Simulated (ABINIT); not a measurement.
**TaRu: single point with LDA**

Crystal: TaRu.

```xyz
2
Lattice="1.6541 -2.3416 0.0000 1.6541 2.3416 0.0000 0.0000 0.0000 4.1624" Properties=species:S:1:pos:R:3 pbc="T T T"
Ta    1.6541    0.0000    2.0812
Ru    0.0000    0.0000    0.0000
```

The cell comes from a database or a generator and needn't be the stable form of this composition.

```
Program             : ABINIT 10.8.3 (patched build)
Task                : single point
Functional          : LDA
Potentials or basis : PseudoDojo NC SR LDA v0.4.1 standard
Cutoff              : 952 eV
k mesh              : 8 × 8 × 5
Occupations         : fermi-dirac, width 0.05 eV
Spin                : no spin polarisation
```

* Band gap on the k mesh: none (metal or under the smearing width)
* Valence electrons inside the program's atomic spheres: Ta 9.24; Ru 12.90

Levels at points of the mesh, in eV from the Fermi level:
| k point | band 11 | band 12 | band 13 | band 14 | band 15 | band 16 | band 17 | band 18 | band 19 |
| --- | --- | --- | --- | --- | --- | --- | --- | --- | --- |
| (0.00, 0.00, 0.00) | -3.67 | -2.71 | -1.64 | -0.37 | -0.35 | 0.95 | 2.49 | 3.46 | 3.63 |
| (0.50, 0.00, 0.00) | -3.07 | -2.65 | -1.91 | -1.54 | -0.78 | 0.00 | 2.78 | 3.43 | 3.84 |
| (0.50, 0.50, 0.00) | -5.11 | -4.13 | 0.56 | 1.08 | 1.83 | 3.02 | 3.97 | 5.22 | 6.50 |

Run time: 22 s on 4 MPI ranks on Arm Neoverse V2, on a shared host, peak memory 0.28 GiB a rank.

 The run has no spin-orbit coupling, so splittings on Ta are missing.
